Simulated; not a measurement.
Crystal: TiNi.

```
CELL_PARAMETERS angstrom
4.50383 0.00000 0.00000
-2.25192 3.90043 0.00000
0.00000 0.00000 4.75514
ATOMIC_POSITIONS crystal
Ni 0.66667 0.33333 0.65346
Ni 0.33333 0.66667 0.65346
Ni 0.00000 0.00000 0.21423
Ti 0.33333 0.66667 0.14725
Ti 0.66667 0.33333 0.14725
Ti 0.00000 0.00000 0.72435
```

The cell comes from a database or a generator and needn't be the stable form of this composition.

- Program: an electronic-structure code
- Task: single point
- Functional: PBE
- Potentials or basis: built-in PAW
- Cutoff: 420 eV (not typed: the program's choice for these potentials)
- k mesh: 7 × 7 × 6
- Occupations: fermi-dirac, width 0.05 eV
- Spin: collinear spin, ferromagnetic start
- Starting moments: [1.0, 1.0, 1.0, 1.0, 1.0, 1.0] μB

On this cell: pressure 0.7 GPa; largest force 0.087 eV/Å; net moment 0.00 μB per cell; band gap on the k mesh none (metal or under the smearing width).

The same run follows on a disturbed copy (atoms moved at random, drawn with an rms of 0.05 Å):

```xyz
6
Lattice="4.5038 0.0000 0.0000 -2.2519 3.9004 0.0000 0.0000 0.0000 4.7551" Properties=species:S:1:pos:R:3 pbc="T T T"
Ni    2.2441    1.2938    3.0748
Ni   -0.0098    2.6253    3.1225
Ni    0.0518    0.0347    1.0538
Ti   -0.0174    2.5758    0.7352
Ti    2.2375    1.3059    0.6623
Ti    0.0124    0.0397    3.4918
```

Task: What changes?

Result: The energy (extrapolated to zero smearing) moves by +3.6 meV/atom; pressure 0.8 GPa; largest force 0.434 eV/Å; net moment 0.00 μB per cell; band gap on the k mesh none (metal or under the smearing width).

Forces in eV/Å, atoms in the order of the input:
```
Ni   0.034  0.166 -0.187
Ni   0.044  0.011  0.177
Ni  -0.333 -0.267  0.084
Ti   0.222  0.279 -0.065
Ti   0.229  0.040  0.032
Ti  -0.196 -0.230 -0.041
```

Stress tensor (GPa, compression positive):
```
 0.01 -0.03 -0.47
-0.03  0.04  0.04
-0.47  0.04  2.27
```

Caveats: the starting moments weren't kept.

Run times: of two timed runs behind this (PBE single point; inputs of 6 atoms), the shorter took 50 s of wall time and the longer 3.6 min, on 2 threads of Intel Xeon at 2.5 GHz (Skylake/Cascade Lake). Launch command: `dft run input.yaml --threads 2 --pin off --max-ram 5120MiB --backend cpu --events-out ev --progress --plain --runs-dir out`. The hosts were shared, and the program was a development build.
